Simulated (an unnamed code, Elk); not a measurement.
Ag: computed DOS

```cif
data_structure
_symmetry_space_group_name_H-M 'P6_3/mmc'
_symmetry_Int_Tables_number 194
_cell_length_a 2.8862
_cell_length_b 2.8862
_cell_length_c 10.0000
_cell_angle_alpha 90.000
_cell_angle_beta 90.000
_cell_angle_gamma 120.000
_cell_volume 72.14
loop_
_atom_site_label
_atom_site_type_symbol
_atom_site_symmetry_multiplicity
_atom_site_Wyckoff_symbol
_atom_site_fract_x
_atom_site_fract_y
_atom_site_fract_z
_atom_site_occupancy
Ag1 Ag 2 c 0.33333 0.66667 0.25000 1
Ag2 Ag 2 a 0.00000 0.00000 0.00000 1
```

The runs use the primitive cell with vectors (2.886, 0.000, 0.000), (-1.443, 2.500, 0.000), (0.000, 0.000, 10.000) Å, to which the k mesh refers.

The cell comes from COD entry 1509194, which wasn't checked; take it as a given geometry.

Theory: Elk 11.2.3 with local patches, DFT, PBE, all-electron APW+lo, Dirac cores, scalar-relativistic bands.

Sampling and basis: a Γ-centred 13×13×4 k mesh, Fermi–Dirac smearing of 0.0544 eV, R·Kmax = 8 on the mean sphere radius, lmax = 10, no spin polarisation; the unnamed code's LAPW agrees with Elk's plain run of this crystal in finding no gap (where the two part, Elk's levels and gaps are left out).

Task: Where is the centre of the filled Ag d states between -15 eV and the top of the filled states?

Result: -4.22 eV from the Fermi level.

Task: Tabulate the density of states.

Result: States per eV and cell, averaged over 0.6 eV, from -7.8 to 6.4 eV, with energies (bin centres) from the Fermi level; empty bins are left out. The partial columns, the largest 4 alone, are parts inside the muffin-tin spheres by angular momentum, or the part between the spheres (interstitial), summed over atoms of an element.
| E (eV) | total | Ag d | interstitial | Ag s | Ag p |
| --- | --- | --- | --- | --- | --- |
| -7.6 | 0.02 | 0.00 | 0.01 | 0.01 | 0.00 |
| -7.1 | 0.25 | 0.00 | 0.12 | 0.12 | 0.01 |
| -6.5 | 0.84 | 0.24 | 0.31 | 0.26 | 0.02 |
| -5.9 | 8.40 | 5.93 | 1.64 | 0.70 | 0.13 |
| -5.3 | 11.77 | 9.43 | 1.74 | 0.36 | 0.21 |
| -4.8 | 12.27 | 10.55 | 1.32 | 0.16 | 0.22 |
| -4.2 | 13.62 | 12.02 | 1.16 | 0.16 | 0.25 |
| -3.6 | 12.86 | 11.89 | 0.70 | 0.10 | 0.15 |
| -3.0 | 10.89 | 10.34 | 0.37 | 0.09 | 0.07 |
| -2.4 | 1.50 | 1.11 | 0.20 | 0.12 | 0.07 |
| -1.9 | 0.92 | 0.43 | 0.24 | 0.14 | 0.11 |
| -1.3 | 0.96 | 0.36 | 0.29 | 0.16 | 0.14 |
| -0.7 | 1.05 | 0.33 | 0.36 | 0.17 | 0.19 |
| -0.1 | 1.16 | 0.30 | 0.43 | 0.17 | 0.25 |
| 0.5 | 1.17 | 0.28 | 0.45 | 0.16 | 0.28 |
| 1.0 | 1.07 | 0.24 | 0.42 | 0.14 | 0.27 |
| 1.6 | 1.06 | 0.22 | 0.42 | 0.13 | 0.28 |
| 2.2 | 1.07 | 0.21 | 0.43 | 0.13 | 0.29 |
| 2.8 | 1.02 | 0.20 | 0.39 | 0.15 | 0.26 |
| 3.3 | 0.90 | 0.17 | 0.34 | 0.17 | 0.22 |
| 3.9 | 0.76 | 0.14 | 0.29 | 0.14 | 0.18 |
| 4.5 | 1.37 | 0.27 | 0.48 | 0.38 | 0.22 |
| 5.1 | 1.64 | 0.30 | 0.60 | 0.40 | 0.31 |
| 5.7 | 1.16 | 0.20 | 0.44 | 0.26 | 0.25 |
| 6.2 | 1.41 | 0.21 | 0.53 | 0.35 | 0.28 |

Wall times with 4 atoms in the input: unnamed code, 1.9 min on one thread (processor not recorded). Some hosts were shared with other jobs. The unnamed code was a development build.
